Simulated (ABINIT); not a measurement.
**SnS2 (Berndtite-2T): band structure with r2SCAN**

SnS2 (Berndtite-2T):

```xyz
3
Lattice="3.6390 0.0000 0.0000 -1.8195 3.1515 0.0000 0.0000 0.0000 5.8680" Properties=species:S:1:pos:R:3 pbc="T T T"
Sn    0.0000    0.0000    0.0000
S     1.8195    1.0505    4.4010
S     0.0000    2.1010    1.4670
```

| Quantity | Value |
| --- | --- |
| Program | ABINIT 10.8.3 (patched build) |
| Task | band structure |
| Functional | r2SCAN |
| Potentials or basis | JTH PAW PBE v2.0 |
| Cutoff | 707 eV |
| k mesh | 8 × 8 × 5 |
| Occupations | fermi-dirac, width 0.05 eV |
| Spin | no spin polarisation |
| Fine-grid cutoff | 1306.15 eV |

```
Pressure                                              : 2.1 GPa
Largest force                                         : 0.008 eV/Å
Band gap on the k mesh                                : 1.77 eV, indirect (least direct gap 2.27 eV)
Band gap along the path                               : 1.80 eV, indirect (least direct gap 2.33 eV)
Valence electrons inside the program's atomic spheres : Sn 11.87; S 3.55
```

Forces in eV/Å, atoms in the order of the input:
```
Sn   0.000  0.000  0.000
S    0.000  0.000  0.008
S    0.000  0.000 -0.008
```

Stress tensor (GPa, compression positive):
```
2.36 0.00 0.00
0.00 2.36 0.00
0.00 0.00 1.60
```

Levels at the corners of the path, in eV from the valence-band top:
| point | band 9 | band 10 | band 11 | band 12 | band 13 | band 14 | band 15 | band 16 | band 17 | band 18 |
| --- | --- | --- | --- | --- | --- | --- | --- | --- | --- | --- |
| Γ | -0.70 | -0.70 | -0.40 | -0.40 | -0.01 | 2.42 | 4.14 | 5.87 | 5.87 | 9.49 |
| M | -4.53 | -2.84 | -2.68 | -1.06 | -0.32 | 2.01 | 4.97 | 6.36 | 6.59 | 8.20 |
| K | -3.67 | -3.67 | -3.35 | -1.47 | -1.47 | 2.33 | 7.55 | 7.55 | 8.35 | 8.36 |
| Γ | -0.70 | -0.70 | -0.40 | -0.40 | -0.01 | 2.42 | 4.14 | 5.87 | 5.87 | 9.49 |
| A | -2.02 | -0.79 | -0.79 | -0.26 | -0.26 | 3.55 | 4.24 | 5.60 | 5.60 | 9.35 |
| L | -5.01 | -2.51 | -1.86 | -0.77 | -0.69 | 1.80 | 5.14 | 5.99 | 6.85 | 7.47 |
| H | -4.22 | -4.22 | -3.74 | -0.38 | -0.38 | 3.42 | 5.87 | 5.87 | 7.62 | 9.14 |
| A | -2.02 | -0.79 | -0.79 | -0.26 | -0.26 | 3.55 | 4.24 | 5.60 | 5.60 | 9.35 |

It took 9 min on 1 thread of AMD EPYC 7R43 64-Core Processor (Zen 3), on a shared host, peak memory 0.22 GiB.

Caveat: the PAW data sets were made with another functional, which shifts forces and pressure a little; spin-orbit coupling is left out, which moves the levels of the heavy elements.
